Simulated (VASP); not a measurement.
Input of a VASP 6.6.1 run:

INCAR

```
SYSTEM = Te2Pd
ALGO = Normal ; EDIFF = 1E-7
EDIFFG = -0.005 ; ENCUT = 300
GGA = PE ; IBRION = 2
ISIF = 3 ; ISMEAR = 1
LASPH = .TRUE. ; LCHARG = .FALSE.
LREAL = .FALSE. ; LWAVE = .FALSE.
NELM = 80 ; NSW = 90
PREC = Accurate ; SIGMA = 0.1
```

The input KPOINTS:

```
k-points
0
G
  6 6 4
  0 0 0
```

The input POSCAR:

```
Te2Pd                                   
1.0
    4.1023194520     -0.0000000000      0.0000000000
   -2.0511597260      3.5527128599      0.0000000000
   -0.0000000000     -0.0000000000      5.2090511545
  Te              Pd            
     2     1
Direct
     0.3333333332999970    0.6666666667000030    0.2614402285097925
     0.6666666667000030    0.3333333332999970    0.7385597714902075
     0.0000000000000000    0.0000000000000000    0.0000000000000000
```

Potentials or basis: VASP PAW PBE potentials, release 64 (Te, Pd).

Launch:

```bash
$ cat potpaw_PBE.64/Te/POTCAR potpaw_PBE.64/Pd/POTCAR > POTCAR
$ mpirun -np 1 vasp_std > vasp.out
```

Q: What does it give for the relaxed cell?

A: a = 4.101 Å, b = 4.101 Å, c = 5.208 Å, α = 90.00°, β = 90.00°, γ = 120.00°.

Q: Estimate the relaxed volume.

A: 25.29 Å³/atom.

Final structure:
```cif
data_structure
_symmetry_space_group_name_H-M 'P 1'
_symmetry_Int_Tables_number 1
_cell_length_a 4.1011
_cell_length_b 4.1011
_cell_length_c 5.2080
_cell_angle_alpha 90.000
_cell_angle_beta 90.000
_cell_angle_gamma 120.000
_cell_volume 75.86
loop_
_atom_site_label
_atom_site_type_symbol
_atom_site_fract_x
_atom_site_fract_y
_atom_site_fract_z
_atom_site_occupancy
Te1 Te 0.33333 0.66667 0.26139 1
Te2 Te 0.66667 0.33333 0.73861 1
Pd1 Pd 0.00000 0.00000 0.00000 1
```

Caveat: the cutoff is under 1.25 times the usual one of these potentials, so pressure, stress and relaxed cells hold a basis-set (Pulay) error. Spin-orbit coupling is left out, which matters for the levels of Te.

Timing: the PBE cell relaxation behind this (3 atoms in its input) took 20 s on one MPI rank of Intel Xeon 6975P-C (Granite Rapids). The host was shared with other jobs.
